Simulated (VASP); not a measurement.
# MgSe (F-43m) in VASP: further runs

Runs on MgSe. Level: PBE. Tasks: single point.

Program: VASP 6.6.1. These are calculated values, not measurements. Logs are shortened: lines on timing, memory, paths and dates and some standing lists are left out, and cuts for length are marked.

## Step 1: The crystal as given

Symmetry: F-43m, No. 216, cubic system. The conventional cell has a = 5.938 Å, b = 5.938 Å, c = 5.938 Å, α = 90.00°, β = 90.00°, γ = 90.00°. Se (site symmetry -43m) is surrounded by 4 Mg at 2.57 Å. Around Mg (site symmetry -43m) lie 4 Se at 2.57 Å.

The cell comes from a database or a generator and needn't be the stable form of this composition.

## Step 2: Single point, PBE

Input file INCAR:

```
SYSTEM = MgSe
  PREC = Accurate
  ENCUT = 460
  EDIFF = 1E-6
  ISMEAR = 0
  SIGMA = 0.05
  LREAL = Auto
  LASPH = .True.
  NELM = 100
  ALGO = Normal
  ISIF = 2
  LWAVE = .False.
  LCHARG = .False.
  GGA = PE
  ADDGRID = .False.
```

Input file KPOINTS:

```
Automatic mesh
0
Gamma
  5 5 5
  0 0 0
```

Input file POSCAR:

```
MgSe
1.0
    0.0000000000      2.9689276942      2.9689276942
    2.9689276942      0.0000000000      2.9689276942
    2.9689276942      2.9689276942      0.0000000000
Se Mg
1 1
Direct
    0.7500000000      0.7500000000      0.7500000000
    0.0000000000      0.0000000000      0.0000000000
```

Potentials or basis: VASP PAW PBE potentials, release 64 (Se, Mg).

Command:

```
cat potpaw_PBE.64/Se/POTCAR potpaw_PBE.64/Mg/POTCAR > POTCAR
mpirun -np 1 vasp_std > vasp.out
```

OUTCAR:

```text
SYSTEM = MgSe
   PREC = Accurate
   ENCUT = 460
   EDIFF = 1E-6
   ISMEAR = 0
   LREAL = Auto
   LASPH = .True.
   NELM = 100
   ISIF = 2
   GGA = PE

 Found     10 irreducible k-points:

 Following reciprocal coordinates:
            Coordinates               Weight
  0.000000  0.000000  0.000000      1.000000
  0.200000  0.000000  0.000000      8.000000
  0.400000  0.000000  0.000000      8.000000
  0.200000  0.200000  0.000000      6.000000
  0.400000  0.200000  0.000000     24.000000
 -0.400000  0.200000  0.000000     24.000000
   k-points           NKPTS =     10   k-points in BZ     NKDIM =     10   number of bands    NBANDS=      8
   number of dos      NEDOS =    301   number of ions     NIONS =      2
   total plane-waves  NPLWV =  27000
   dimension x,y,z NGX =    30 NGY =   30 NGZ =   30
   dimension x,y,z NGXF=    60 NGYF=   60 NGZF=   60
   ions per type =               1   1
   NGX,Y,Z   is equivalent  to a cutoff of  11.88, 11.88, 11.88 a.u.
   NGXF,Y,Z  is equivalent  to a cutoff of  23.76, 23.76, 23.76 a.u.
 SYSTEM =  MgSe
   PREC   = accura    normal or accurate (medium, high low for compatibility)
   ISTART =      0    job   : 0-new  1-cont  2-samecut
   ICHARG =      2    charge: 1-file 2-atom 10-const
   ISPIN  =      1    spin polarized calculation?
   LNONCOLLINEAR =      F non collinear calculations
   LSORBIT =      F    spin-orbit coupling
   LASPH  =      T    aspherical Exc in radial PAW
   ENCUT  =  460.0 eV  33.81 Ry    5.81 a.u.   7.34  7.34  7.34*2*pi/ulx,y,z
   NELM   =    100;   NELMIN=  2; NELMDL= -5     # of ELM steps
   EDIFF  = 0.1E-05   stopping-criterion for ELM
   LREAL  =      T    real-space projection
   EDIFFG = 0.1E-04   stopping-criterion for IOM
   NSW    =      0    number of steps for IOM
   IBRION =     -1    ionic relax: 0-MD 1-quasi-New 2-CG
   NFREE  =      0    steps in history (QN), initial steepest desc. (CG)
   ISIF   =      2    stress and relaxation
   ISYM   =      2    0-nonsym 1-usesym 2-fastsym
   POTIM  = 0.5000    time-step for ionic-motion
   TEBEG  =    0.0;   TEEND  =   0.0 temperature during run
   PSTRESS=    0.0 pullay stress
   NELECT =       8.0000    total number of electrons
   NUPDOWN=      -1.0000    fix difference up-down
   EMIN   =  10.00;   EMAX   =-10.00  energy-range for DOS
   EFERMI =   0.00;   METHOD = LEGACY
   ISMEAR =     0;   SIGMA  =   0.05  broadening in eV -4-tet -1-fermi 0-gaus
   EFERMI_NEDOS =   21; number of points for ismear=-14 and -15
   IALGO  =     38    algorithm
   IMIX   =      4    mixing-type and parameters
     AMIX     =   0.40;   BMIX     =  1.00
     AMIX_MAG =   1.60;   BMIX_MAG =  1.00
  volume/ion in A,a.u.               =      26.17       176.60
  Fermi-wavevector in a.u.,A,eV,Ry     =   0.875310  1.654096 10.424342  0.766168
  Thomas-Fermi vector in A             =   1.994963
   LORBIT       =      0    0 simple, 1 ext, 2 COOP (PROOUT), +10 PAW based schemes
   GGA     = PE    functional components
   LHFCALC =     F    Hartree Fock is set to
   AEXX    =    0.0000 exact exchange contribution
   IVDW    =     0    specifies the selected vdW correction
   LEPSILON=     F    determine dielectric tensor
   LRPA    =     F    only Hartree local field effects (RPA)
 non-spin polarized calculation
 Gauss-broadening in eV      SIGMA  =   0.05
  energy-cutoff  :      460.00
  volume of cell :       52.34
 maximum number of plane-waves:      1211
 NGX is ok and might be reduce to    30
   NGX = 15   NGY = 15   NGZ = 15

 number of electron       8.0000001 magnetization

 Free energy of the ion-electron system (eV)
  ---------------------------------------------------
  ext. energy  EPLUGINS =         0.00000000
  ---------------------------------------------------
  free energy    TOTEN  =        -7.50971874 eV

  energy without entropy =       -7.50971874  energy(sigma->0) =       -7.50971874

 E-fermi :   0.9636     XC(G=0):  -8.1979

 val. band max:        0.6996923183   @ k =   0.0000   0.0000   0.0000
 cond. band min:       3.3581553597   @ k =   0.0000   0.0000   0.0000
 fundamental gap:      2.6584630414
 Fermi energy:         0.9636178493

 k-point     1 :       0.0000    0.0000    0.0000
  band No.  band energies     occupation
      1     -10.9156      2.00000
      2       0.6997      2.00000
      3       0.6997      2.00000
      4       0.6997      2.00000
      5       3.3582      0.00000
      6       7.8229      0.00000
      7       7.8229      0.00000
      8       7.8229      0.00000

 k-point     2 :       0.2000    0.0000    0.0000
  band No.  band energies     occupation
      1     -10.7379      2.00000
      2      -0.8114      2.00000
      3       0.5610      2.00000
      4       0.5610      2.00000
      5       4.6677      0.00000
      6       7.6829      0.00000
      7       8.1119      0.00000
      8       8.1119      0.00000

 k-point     3 :       0.4000    0.0000    0.0000
  band No.  band energies     occupation
      1     -10.4136      2.00000
      2      -2.3031      2.00000
      3       0.3632      2.00000
      4       0.3632      2.00000
      5       4.9707      0.00000
      6       7.7359      0.00000
      7       7.7359      0.00000
      8       8.7449      0.00000

 k-point     4 :       0.2000    0.2000    0.0000
  band No.  band energies     occupation
      1     -10.6790      2.00000
      2      -0.7747      2.00000
      3       0.2533      2.00000
      4       0.2533      2.00000
      5       5.1678      0.00000
      6       6.6592      0.00000
      7       8.5565      0.00000
      8       8.8951      0.00000

 k-point     5 :       0.4000    0.2000    0.0000
  band No.  band energies     occupation
      1     -10.3989      2.00000
      2      -1.8612      2.00000
      3      -0.2187      2.00000
      4       0.0234      2.00000
      5       5.5168      0.00000
      6       6.9188      0.00000
      7       7.9245      0.00000
      8       9.0379      0.00000

 k-point     6 :      -0.4000    0.2000    0.0000
  band No.  band energies     occupation
      1     -10.2788      2.00000
      2      -2.2109      2.00000
      3      -0.6732      2.00000
      4       0.1468      2.00000
      5       5.8074      0.00000
      6       6.9594      0.00000
      7       8.5371      0.00000
      8       9.1115      0.00000

 [... further k-points ...]

------------------------ aborting loop because EDIFF is reached ----------------------------------------

  FORCE on cell =-STRESS in cart. coord.  units (eV):
  Direction    XX          YY          ZZ          XY          YZ          ZX
  --------------------------------------------------------------------------------------
  -------------------------------------------------------------------------------------
  Total        0.4414121      0.4414121      0.4414121      0.0000000      0.0000000      0.0000000
  in kB       13.5121980     13.5121980     13.5121980      0.0000000      0.0000000      0.0000000
  external PRESSURE =      13.5121980 kB  Pullay stress =       0.0000000 kB

 VOLUME and BASIS-vectors are now :
 -----------------------------------------------------------------------------
  energy-cutoff  :      460.00
  volume of cell :       52.34
      direct lattice vectors                 reciprocal lattice vectors
     0.000000000  2.968927694  2.968927694    -0.168410972  0.168410972  0.168410972
     2.968927694  0.000000000  2.968927694     0.168410972 -0.168410972  0.168410972
     2.968927694  2.968927694  0.000000000     0.168410972  0.168410972 -0.168410972

 POSITION                                       TOTAL-FORCE (eV/Angst)
 -----------------------------------------------------------------------------------
      4.45339      4.45339      4.45339         0.000000      0.000000      0.000000
      0.00000      0.00000      0.00000        -0.000000     -0.000000     -0.000000
 -----------------------------------------------------------------------------------
    total drift:                                0.000001      0.000001      0.000001

  FREE ENERGIE OF THE ION-ELECTRON SYSTEM (eV)
  ---------------------------------------------------
  free  energy   TOTEN  =        -7.5097187449 eV

  energy  without entropy=       -7.5097187449  energy(sigma->0) =       -7.50971874
```

Run time: 4.3 s. Hardware: 1 thread of Intel Xeon 6975P-C (Granite Rapids), shared host; peak memory 0.16 GiB.

These settings aren't checked as converged: the numbers below hold their error.

What came out:

```
Free energy            : -7.5097 eV
Pressure               : 1.4 GPa
Band gap on the k mesh : 2.66 eV, direct
```

## Step 3: Single point, PBE

INCAR is that of step 2.

KPOINTS is that of step 2.

Input file POSCAR:

```
MgSe
1.0
    0.0000000000      2.9689276942      2.9689276942
    2.9689276942      0.0000000000      2.9689276942
    2.9689276942      2.9689276942      0.0000000000
Se Mg
1 1
Direct
    0.7640400000      0.7256430000      0.7581020000
    0.0099630000     -0.0140250000     -0.0074410000
```

Potentials or basis: VASP PAW PBE potentials, release 64 (Se, Mg).

Command:

```
cat potpaw_PBE.64/Se/POTCAR potpaw_PBE.64/Mg/POTCAR > POTCAR
mpirun -np 1 vasp_std > vasp.out
```

OUTCAR:

```text
SYSTEM = MgSe
   PREC = Accurate
   ENCUT = 460
   EDIFF = 1E-6
   ISMEAR = 0
   LREAL = Auto
   LASPH = .True.
   NELM = 100
   ISIF = 2
   GGA = PE

 Found     63 irreducible k-points:

 Following reciprocal coordinates:
            Coordinates               Weight
  0.000000  0.000000  0.000000      1.000000
  0.200000  0.000000  0.000000      2.000000
  0.000000  0.200000  0.000000      2.000000
  0.000000  0.000000  0.200000      2.000000
  0.200000  0.200000  0.200000      2.000000
  0.400000  0.000000  0.000000      2.000000
   k-points           NKPTS =     63   k-points in BZ     NKDIM =     63   number of bands    NBANDS=      8
   number of dos      NEDOS =    301   number of ions     NIONS =      2
   total plane-waves  NPLWV =  27000
   dimension x,y,z NGX =    30 NGY =   30 NGZ =   30
   dimension x,y,z NGXF=    60 NGYF=   60 NGZF=   60
   ions per type =               1   1
   NGX,Y,Z   is equivalent  to a cutoff of  11.88, 11.88, 11.88 a.u.
   NGXF,Y,Z  is equivalent  to a cutoff of  23.76, 23.76, 23.76 a.u.
 SYSTEM =  MgSe
   PREC   = accura    normal or accurate (medium, high low for compatibility)
   ISTART =      0    job   : 0-new  1-cont  2-samecut
   ICHARG =      2    charge: 1-file 2-atom 10-const
   ISPIN  =      1    spin polarized calculation?
   LNONCOLLINEAR =      F non collinear calculations
   LSORBIT =      F    spin-orbit coupling
   LASPH  =      T    aspherical Exc in radial PAW
   ENCUT  =  460.0 eV  33.81 Ry    5.81 a.u.   7.34  7.34  7.34*2*pi/ulx,y,z
   NELM   =    100;   NELMIN=  2; NELMDL= -5     # of ELM steps
   EDIFF  = 0.1E-05   stopping-criterion for ELM
   LREAL  =      T    real-space projection
   EDIFFG = 0.1E-04   stopping-criterion for IOM
   NSW    =      0    number of steps for IOM
   IBRION =     -1    ionic relax: 0-MD 1-quasi-New 2-CG
   NFREE  =      0    steps in history (QN), initial steepest desc. (CG)
   ISIF   =      2    stress and relaxation
   ISYM   =      2    0-nonsym 1-usesym 2-fastsym
   POTIM  = 0.5000    time-step for ionic-motion
   TEBEG  =    0.0;   TEEND  =   0.0 temperature during run
   PSTRESS=    0.0 pullay stress
   NELECT =       8.0000    total number of electrons
   NUPDOWN=      -1.0000    fix difference up-down
   EMIN   =  10.00;   EMAX   =-10.00  energy-range for DOS
   EFERMI =   0.00;   METHOD = LEGACY
   ISMEAR =     0;   SIGMA  =   0.05  broadening in eV -4-tet -1-fermi 0-gaus
   EFERMI_NEDOS =   21; number of points for ismear=-14 and -15
   IALGO  =     38    algorithm
   IMIX   =      4    mixing-type and parameters
     AMIX     =   0.40;   BMIX     =  1.00
     AMIX_MAG =   1.60;   BMIX_MAG =  1.00
  volume/ion in A,a.u.               =      26.17       176.60
  Fermi-wavevector in a.u.,A,eV,Ry     =   0.875310  1.654096 10.424342  0.766168
  Thomas-Fermi vector in A             =   1.994963
   LORBIT       =      0    0 simple, 1 ext, 2 COOP (PROOUT), +10 PAW based schemes
   GGA     = PE    functional components
   LHFCALC =     F    Hartree Fock is set to
   AEXX    =    0.0000 exact exchange contribution
   IVDW    =     0    specifies the selected vdW correction
   LEPSILON=     F    determine dielectric tensor
   LRPA    =     F    only Hartree local field effects (RPA)
 non-spin polarized calculation
 Gauss-broadening in eV      SIGMA  =   0.05
  energy-cutoff  :      460.00
  volume of cell :       52.34
 maximum number of plane-waves:      1211
 NGX is ok and might be reduce to    30
   NGX = 15   NGY = 15   NGZ = 15

 number of electron       8.0000000 magnetization

 Free energy of the ion-electron system (eV)
  ---------------------------------------------------
  ext. energy  EPLUGINS =         0.00000000
  ---------------------------------------------------
  free energy    TOTEN  =        -7.49980905 eV

  energy without entropy =       -7.49980905  energy(sigma->0) =       -7.49980905

 E-fermi :   1.0464     XC(G=0):  -8.1977

 val. band max:        0.7827955666   @ k =   0.0000   0.0000   0.0000
 cond. band min:       3.3567659920   @ k =   0.0000   0.0000   0.0000
 fundamental gap:      2.5739704254
 Fermi energy:         1.0463770834

 k-point     1 :       0.0000    0.0000    0.0000
  band No.  band energies     occupation
      1     -10.9166      2.00000
      2       0.6237      2.00000
      3       0.6902      2.00000
      4       0.7828      2.00000
      5       3.3568      0.00000
      6       7.8087      0.00000
      7       7.8247      0.00000
      8       7.8421      0.00000
[... 45 lines left out ...]
 k-point     6 :       0.4000    0.0000    0.0000
  band No.  band energies     occupation
      1     -10.4163      2.00000
      2      -2.2874      2.00000
      3       0.2907      2.00000
      4       0.4190      2.00000
      5       4.9631      0.00000
      6       7.6569      0.00000
      7       7.7994      0.00000
      8       8.7458      0.00000

 [... further k-points ...]

------------------------ aborting loop because EDIFF is reached ----------------------------------------

  FORCE on cell =-STRESS in cart. coord.  units (eV):
  Direction    XX          YY          ZZ          XY          YZ          ZX
  --------------------------------------------------------------------------------------
  -------------------------------------------------------------------------------------
  Total        0.4751805      0.4462626      0.4731357     -0.0972953      0.0783971      0.3433755
  in kB       14.5458917     13.6606774     14.4832980     -2.9783361      2.3998368     10.5111692
  external PRESSURE =      14.2299557 kB  Pullay stress =       0.0000000 kB

 VOLUME and BASIS-vectors are now :
 -----------------------------------------------------------------------------
  energy-cutoff  :      460.00
  volume of cell :       52.34
      direct lattice vectors                 reciprocal lattice vectors
     0.000000000  2.968927694  2.968927694    -0.168410972  0.168410972  0.168410972
     2.968927694  0.000000000  2.968927694     0.168410972 -0.168410972  0.168410972
     2.968927694  2.968927694  0.000000000     0.168410972  0.168410972 -0.168410972

 POSITION                                       TOTAL-FORCE (eV/Angst)
 -----------------------------------------------------------------------------------
      4.40513      4.51913      4.42276        -0.061175     -0.293310      0.079763
      5.87412      2.97642      2.95687         0.061175      0.293310     -0.079763
 -----------------------------------------------------------------------------------
    total drift:                                0.000735     -0.001161     -0.001651

  FREE ENERGIE OF THE ION-ELECTRON SYSTEM (eV)
  ---------------------------------------------------
  free  energy   TOTEN  =        -7.4998090468 eV

  energy  without entropy=       -7.4998090468  energy(sigma->0) =       -7.49980905
```

stdout:

```text
POSCAR found type information on POSCAR SeMg
 POSCAR found :  2 types and       2 ions
 scaLAPACK will be used
 -----------------------------------------------------------------------------
|                                                                             |
|                                                                             |
|     You have a (more or less) 'small supercell' and for smaller cells       |
|     it is recommended to use the reciprocal-space projection scheme!        |
|     The real-space optimization is not efficient for small cells and it     |
|     is also less accurate ...                                               |
|     Therefore, set LREAL=.FALSE. in the INCAR file.                         |
|                                                                             |
 -----------------------------------------------------------------------------

 LDA part: xc-table for (Slater+PW92), standard interpolation
 POSCAR, INCAR and KPOINTS ok, starting setup
 FFT: planning ... GRIDC
 FFT: planning ... GRID_SOFT
 FFT: planning ... GRID
 WAVECAR not read
 entering main loop
```

Run time: 15 s. Hardware: 1 thread of Intel Xeon 6975P-C (Granite Rapids), shared host; peak memory 0.16 GiB.

These settings aren't checked as converged: the numbers below hold their error.

Results:

| Item | Value |
| --- | --- |
| Free energy | -7.4998 eV |
| Pressure | 1.4 GPa |
| Largest force | 0.310 eV/Å |
| Band gap on the k mesh | 2.57 eV, direct |

## Step 4: Single point, PBE

Changes to INCAR since step 3:

```diff
@@ -3,6 +3,6 @@
   ENCUT = 460
-  EDIFF = 1E-6
+  EDIFF = 0.01
   ISMEAR = 0
   SIGMA = 0.05
-  LREAL = Auto
+  LREAL = .False.
   LASPH = .True.
```

KPOINTS is that of step 3.

Input file POSCAR:

```
MgSe
1.0
    0.0000000000      2.9689276942      2.9689276942
    2.9689276942      0.0000000000      2.9689276942
    2.9689276942      2.9689276942      0.0000000000
Se Mg
1 1
Direct
    0.7500000000      0.7500000000      0.7500000000
    0.0000000000      0.0000000000      0.0000000000
```

Command:

```
cat potpaw_PBE.64/Se/POTCAR potpaw_PBE.64/Mg/POTCAR > POTCAR
mpirun -np 1 vasp_std > vasp.out
```

Run time: 2.3 s. Hardware: 1 thread of Intel Xeon 6975P-C (Granite Rapids), shared host; peak memory 0.16 GiB.

These settings aren't checked as converged: the numbers below hold their error.

Results:

| Item | Value |
| --- | --- |
| Free energy | -7.5092 eV |
| Pressure | 1.7 GPa |
| Band gap on the k mesh | 2.66 eV, direct |

## Step 5: Single point, PBE

INCAR is that of step 4.

KPOINTS is that of step 4.

Input file POSCAR:

```
MgSe
1.0
    0.0000000000      2.9689276942      2.9689276942
    2.9689276942      0.0000000000      2.9689276942
    2.9689276942      2.9689276942      0.0000000000
Se Mg
1 1
Direct
    0.7640400000      0.7256430000      0.7581020000
    0.0099630000     -0.0140250000     -0.0074410000
```

Command:

```
cat potpaw_PBE.64/Se/POTCAR potpaw_PBE.64/Mg/POTCAR > POTCAR
mpirun -np 1 vasp_std > vasp.out
```

Run time: 6.5 s. Hardware: 1 thread of Intel Xeon 6975P-C (Granite Rapids), shared host; peak memory 0.18 GiB.

The run converged, but some of its settings lie outside the range that counts as converged, so its numbers aren't taken as properties of the crystal.

Results:

| Item | Value |
| --- | --- |
| Free energy | -7.4993 eV |
| Pressure | 1.7 GPa |
| Largest force | 0.309 eV/Å |
| Band gap on the k mesh | 2.57 eV, direct |

## Step 6: The reference run

An earlier run on the cell as given: functional PBE; potentials or basis VASP PAW PBE potentials, release 64 (Se, Mg); cutoff 520 eV; k mesh 8 × 8 × 8; occupations fermi-dirac, width 0.05 eV; no spin polarisation.

* Pressure: 1.3 GPa
* Band gap on the k mesh: 2.66 eV, direct
